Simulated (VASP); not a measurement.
## Sn3Bi under changes of volume

One of the cells (29.791 Å³/atom); the others are scaled copies at fixed shape and fractional positions:

```
CELL_PARAMETERS angstrom
-2.36682 2.36682 5.31807
2.36682 -2.36682 5.31807
2.36682 2.36682 -5.31807
ATOMIC_POSITIONS crystal
Bi 0.00000 0.00000 0.00000
Sn 0.75000 0.25000 0.50000
Sn 0.25000 0.75000 0.50000
Sn 0.50000 0.50000 0.00000
```

The cell comes from a database or a generator and needn't be the stable form of this composition.

```yaml
Program: VASP 6.6.1
Functional: PBE
Potentials_or_basis: VASP PAW PBE potentials, release 64 (Bi_d, Sn_d)
Cutoff: 520 eV
k_mesh: 8 × 8 × 8
Occupations: fermi-dirac, width 0.05 eV
Spin: no spin polarisation
```

| volume (Å³/atom) | energy over the lowest point (meV/atom) | pressure (GPa) |
| --- | --- | --- |
| 27.455 | 15.59 | 3.3 |
| 28.039 | 5.62 | 2.0 |
| 28.623 | 0.00 | 0.9 |
| 29.791 | 0.02 | -1.0 |
| 30.375 | ? | ? |
| 30.959 | 12.41 | -2.5 |

**Question.** What does the run at 30.375 Å³/atom give?

**Answer.** Energy over the lowest point 4.85 meV/atom; pressure -1.8 GPa.

Worked out: A Birch-Murnaghan fit of order 3 (a polynomial in V^(-2/3)) to the other rows has its minimum at 29.20 Å³/atom with B0 = V·E''(V) = 48 GPa and B' = 4.8 at fixed shape and positions, which overstates the stiffness. It gives 4.84 meV/atom at 30.375 Å³/atom, against the run's 4.85, and -dE/dV = -1.7 GPa, against -1.8.

Energies are extrapolated to zero smearing.

Run times: 6 timed runs behind this (PBE equation of state; inputs of 4 atoms) took 4.3 to 8.3 min of wall time each (median 7.5 min), on one MPI rank of Intel Xeon Platinum 8375C (Ice Lake). Launch command: `mpirun -np 1 vasp_std > vasp.out`. The hosts were shared, so the times are rough.
